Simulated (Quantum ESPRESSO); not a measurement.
# HfTe2 under changes of volume

One of the cells (32.358 Å³/atom); the others are scaled copies at fixed shape and fractional positions:

```xyz
3
Lattice="3.9924 0.0000 0.0000 -1.9962 3.4575 0.0000 0.0000 0.0000 7.0324" Properties=species:S:1:pos:R:3 pbc="T T T"
Hf    0.0000    0.0000    0.0000
Te    1.9962    1.1525    5.2933
Te    0.0000    2.3050    1.7391
```

The cell is a database's computed one.

* Program: Quantum ESPRESSO 7.5
* Functional: PBEsol
* Potentials or basis: PseudoDojo 0.4.1 SR PBEsol standard
* Cutoff: 1088 eV
* Density cutoff: 4354 eV
* k mesh: 8 × 8 × 4
* Occupations: fermi-dirac, width 0.05 eV
* Spin: no spin polarisation

```tsv
volume (Å³/atom)	energy over the lowest point (meV/atom)	pressure (GPa)	largest force (eV/Å)
30.416	5.19	2.0	0.681
31.063	0.00	0.5	0.436
31.711	0.35	-0.8	0.207
32.358	?	?	?
33.005	15.63	-3.0	0.200
33.652	29.61	-3.9	0.383
34.299	47.23	-4.8	0.556
```

What does the run at 32.358 Å³/atom give?

Energy over the lowest point 5.72 meV/atom; pressure -1.9 GPa; largest force 0.005 eV/Å.

Worked out: A Birch-Murnaghan fit of order 3 (a polynomial in V^(-2/3)) to the other rows has its minimum at 31.34 Å³/atom with B0 = V·E''(V) = 64 GPa and B' = 4.1 at fixed shape and positions, which overstates the stiffness. It gives 5.74 meV/atom at 32.358 Å³/atom, against the run's 5.72, and -dE/dV = -1.9 GPa, against -1.9.

Energies are extrapolated to zero smearing.

Caveats: this functional lacks dispersion, which binds the layers, so the pressure and a relaxed spacing across them are unreliable.

Run times: 7 timed runs behind this (PBEsol single point; inputs of 3 atoms) took 1.9 to 2.3 min of wall time each (median 2 min), on one thread of Arm Neoverse V2. Launch command: `OMP_NUM_THREADS=1 pw.x -in pw.in > pw.out`. The hosts were shared with other jobs, which can slow a run.
